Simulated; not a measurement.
A run of the program:

Contents of input.yaml:

```yaml
crystal:
  lattice:
    - [4.2921, 0.0, 0.0]
    - [0.0, 4.2921, 0.0]
    - [0.0, 0.0, 4.2921]
  atoms:
    - { symbol: Yb, position: [0.0, 0.0, 0.0], spin: 1.0 }
    - { symbol: Al, position: [0.5, 0.0, 0.5] }
    - { symbol: Al, position: [0.5, 0.5, 0.0] }
    - { symbol: Al, position: [0.0, 0.5, 0.5] }
hamiltonian:
  xc: pbe
  pseudopotentials: { kind: paw }
magnetization:
  spin_polarized: true
kpoints:
  mp_grid: { grid: [6, 6, 6] }
scf:
  occupations: { method: gaussian, width: 0.014 }
output:
  forces: true
  stress: true
  eigenvalues: true
```

Potentials or basis: built-in PAW.

Command:

```sh
$ dft run input.yaml --threads 2 --pin off --max-ram 5632MiB --backend cpu --events-out ev --progress --plain --runs-dir out
```

Hardware: 2 threads of Arm Neoverse V1, on a shared host.

Task: How long does it take, and how much memory?

Result: Run time: 3.9 s on 2 threads of Arm Neoverse V1, on a shared host, peak memory 0.37 GiB. Counts: scf iterations 13, plane waves 1551, k points 20, bands 21.
